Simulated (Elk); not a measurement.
## Density of states of Pd

```
CELL_PARAMETERS angstrom
2.78367 0.00000 0.00000
-1.39183 2.41072 0.00000
0.00000 0.00000 4.62889
ATOMIC_POSITIONS crystal
Pd 0.66667 0.33333 0.75000
Pd 0.33333 0.66667 0.25000
```

Structure from Materials Project entry mp-2646997 (possibly hypothetical), not relaxed further.

Runs of this kind can end on a higher state of the open shell or of the magnetic order, so this needn't be the ground state of the method.

Computed with DFT, PBE, all-electron APW+lo, Dirac cores, scalar-relativistic bands (Elk 11.2.3 with local patches).

Sampling and basis: a Γ-centred 12×12×6 k mesh, Fermi–Dirac smearing of 0.0272 eV, R·Kmax = 8 on the mean sphere radius, lmax = 10, spin-polarised from start moments Pd1 up, Pd2 up, ending with a cell moment of 0.87 μB; no run of a second program bears this one out, and levels, gaps and moments can depend on Elk's basis and start.

States per eV and cell, averaged over 0.4 eV, from -5.9 to 3.9 eV, with energies (bin centres) from the Fermi level; empty bins are left out. The partial columns, the largest 5 alone, are parts inside the muffin-tin spheres by angular momentum, or the part between the spheres (interstitial), summed over atoms of an element and both spins.

| E (eV) | spin-up | spin-down | Pd d | interstitial | Pd p | Pd s | Pd f |
| --- | --- | --- | --- | --- | --- | --- | --- |
| -5.8 | 0.10 | 0.10 | 0.01 | 0.10 | 0.01 | 0.09 | 0.00 |
| -5.4 | 0.16 | 0.14 | 0.03 | 0.14 | 0.02 | 0.12 | 0.00 |
| -5.0 | 0.75 | 0.33 | 0.49 | 0.35 | 0.03 | 0.21 | 0.00 |
| -4.7 | 1.89 | 1.24 | 1.90 | 0.81 | 0.07 | 0.34 | 0.00 |
| -4.3 | 2.04 | 2.02 | 2.77 | 0.92 | 0.10 | 0.27 | 0.01 |
| -3.9 | 1.85 | 1.82 | 2.71 | 0.72 | 0.11 | 0.13 | 0.01 |
| -3.5 | 1.99 | 1.93 | 3.01 | 0.69 | 0.13 | 0.08 | 0.01 |
| -3.1 | 1.79 | 1.79 | 2.85 | 0.57 | 0.11 | 0.05 | 0.01 |
| -2.7 | 2.36 | 1.79 | 3.41 | 0.56 | 0.11 | 0.05 | 0.01 |
| -2.3 | 2.49 | 2.43 | 4.08 | 0.61 | 0.14 | 0.06 | 0.02 |
| -2.0 | 2.28 | 2.50 | 4.01 | 0.55 | 0.15 | 0.05 | 0.02 |
| -1.6 | 1.73 | 2.06 | 3.25 | 0.39 | 0.11 | 0.03 | 0.01 |
| -1.2 | 1.67 | 1.63 | 2.91 | 0.27 | 0.08 | 0.03 | 0.01 |
| -0.8 | 1.94 | 1.59 | 3.23 | 0.21 | 0.05 | 0.02 | 0.01 |
| -0.4 | 2.64 | 1.99 | 4.37 | 0.19 | 0.04 | 0.02 | 0.01 |
| 0.0 | 1.25 | 2.55 | 3.59 | 0.15 | 0.03 | 0.03 | 0.01 |
| 0.4 | 0.27 | 1.11 | 1.21 | 0.09 | 0.04 | 0.04 | 0.00 |
| 0.7 | 0.26 | 0.29 | 0.35 | 0.10 | 0.05 | 0.04 | 0.00 |
| 1.1 | 0.25 | 0.27 | 0.29 | 0.12 | 0.06 | 0.05 | 0.00 |
| 1.5 | 0.27 | 0.27 | 0.26 | 0.14 | 0.08 | 0.05 | 0.00 |
| 1.9 | 0.29 | 0.29 | 0.26 | 0.17 | 0.10 | 0.05 | 0.00 |
| 2.3 | 0.29 | 0.31 | 0.25 | 0.18 | 0.12 | 0.05 | 0.00 |
| 2.7 | 0.26 | 0.28 | 0.21 | 0.17 | 0.11 | 0.05 | 0.00 |
| 3.1 | 0.25 | 0.26 | 0.19 | 0.16 | 0.11 | 0.05 | 0.00 |
| 3.4 | 0.24 | 0.25 | 0.17 | 0.16 | 0.11 | 0.04 | 0.00 |
| 3.8 | 0.24 | 0.25 | 0.16 | 0.17 | 0.12 | 0.04 | 0.00 |

Problem. Which of the resolved shells contributes most within 0.3 eV of the Fermi level?

Solution. Pd d, with 94 % of all states there; Pd p follows with 1 %.

Problem. Where is the centre of the filled Pd d states between -15 eV and the top of the filled states?

Solution. -2.26 eV from the Fermi level.

The Elk run behind this (2 atoms in its input) took 5.1 min (wall time) on one thread of Arm Neoverse N1. Launch command: `OMP_NUM_THREADS=1 elk`. The host was shared with other jobs.
